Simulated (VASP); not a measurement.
Runs of VASP 6.6.1 on SrBi2O6. The structure is trigonal, space group P-31m (No. 162). The conventional cell has a = 5.541 Å, b = 5.541 Å, c = 5.340 Å, α = 90.00°, β = 90.00°, γ = 120.00°. Bi (site symmetry 32) has 6 O at 2.12 Å as nearest neighbours. Sr (site symmetry -3m) is surrounded by 6 O at 2.54 Å. O (site symmetry m) is surrounded by 2 Bi at 2.12 Å. 

```tsv
task	level	potentials or basis	cell	cutoff (eV)	smearing	gap on the mesh (eV)	pressure (GPa)	largest force (eV/Å)
electric field gradients	TPSS+TS	VASP PAW PBE potentials, release 64 (Bi, Sr_sv, O)	as given	500	gaussian 0.05 eV	1.58	1.2	0.20
density of states	BLYP+D3(BJ)	VASP PAW PBE potentials, release 64 (Bi, Sr_sv, O)	as given	500	gaussian 0.1 eV	(a)	6.7	0.67
atomic charges	PBEsol+D3	VASP PAW PBE potentials, release 64 (Bi_d, Sr_sv, O_s)	atoms moved at random, drawn with an rms of 0.1 Å	400	fermi-dirac 0.02 eV	1.23	0.3	2.08
electron localisation function	AM05	VASP PAW PBE potentials, release 64 (Bi_d, Sr_sv, O)	as given	520	fermi-dirac 0.02 eV	(b)	(c)	0.16
```

Alike in all rows: no spin polarisation; k mesh 6 × 6 × 5.

Fill in the values left out.

(a) 1.43; (b) 1.42; (c) 1.7.

Caveats: the PAW data sets were made with another functional, which shifts forces and pressure a little; spin-orbit coupling is left out, which as a rule narrows the gap of such compounds by several tenths of an eV; an odd mesh through Γ misses points on the zone boundary, where band edges often lie.

A k mesh can miss the band edges, and the runs leave out spin-orbit coupling on Bi, Sr.

The runs don't all hold the same shells in valence.

Runs at the PBE level aren't shown here.

Cost: 4 timed runs behind this (inputs of 9 atoms) took 2.9 to 6.6 min of wall time each, on one MPI rank of Intel Xeon Platinum 8488C (Sapphire Rapids). The hosts were shared with other jobs.
